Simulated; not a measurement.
## ZrIr: strain and displacement

```yaml
crystal:
  lattice:
    - [3.31800, 0.00000, 0.00000]
    - [0.00000, 3.31800, 0.00000]
    - [0.00000, 0.00000, 3.31800]
  atoms:
    - { symbol: Zr, position: [0.50000, 0.50000, 0.50000] }
    - { symbol: Ir, position: [0.00000, 0.00000, 0.00000] }
```

Atoms are numbered in the order listed.

The cell is COD entry 1523583, as deposited and not checked against the literature; nothing was relaxed.

Spin polarisation is left out, and whether a magnetic state lies lower isn't shown here.

No spin–orbit coupling, which matters for the heavy atoms here.

All numbers below come from an electronic-structure code, DFT, PBE, all-electron PAW with datasets made for the crystal, scalar-relativistic.

Settings: a Γ-centred 10×10×10 k mesh, Fermi–Dirac smearing of 0.05 eV, cutoff 260 eV (chosen by the program for this cell), no spin polarisation.

The unchanged cell is at -2.16 GPa, so energy changes include a term −P ΔV where the volume moves.

In a metal, stresses and small energies carry noise from the k mesh.

x, y and z are the Cartesian axes of the cell as listed; fractional coordinates follow a strain, and an engineering shear is twice the off-diagonal strain component.

**Question.** One change gave: energy change +26 meV/atom; stress change (xx, yy, zz, yz, xz, xy) -6.73, -6.73, -6.13, 0.00, 0.00, 0.00 GPa, compression positive. Which change was it?
A. x and y strained by +2 %, z held
B. atom 2 (Ir) moved by (0.0000, 0.0000, 0.2000) Å
C. xy engineering shear strain of +1 %

**Answer.** A. For xy engineering shear strain of +1 %: energy change under 1 meV/atom; stress change (xx, yy, zz, yz, xz, xy) 0.02, 0.02, 0.01, 0.00, 0.00, -0.54 GPa, compression positive. For atom 2 (Ir) moved by (0.0000, 0.0000, 0.2000) Å: energy change +44 meV/atom; stress change (xx, yy, zz, yz, xz, xy) 2.62, 2.62, 1.61, 0.00, 0.00, 0.00 GPa, compression positive; change of the force on Ir2 (0.000, 0.000, -0.902) eV/Å.

**Question.** What force constant does this one finite step give for Ir2 along its displacement (all its periodic images move with it)?

**Answer.** k = −ΔF·u/|u|² = 4.51 eV/Å², so the force pulls the atom back.

Time and hardware: 4 timed runs behind this (inputs of 2 atoms) needed 14 to 36 s of wall time each, on one thread of Arm Neoverse V1 (where recorded). Launch command of the longest: `dft run input.yaml --threads 1 --pin off --max-ram 2048MiB --backend cpu --events-out ev --progress --plain --runs-dir out`. Some hosts were shared with other jobs. The program was a development build.
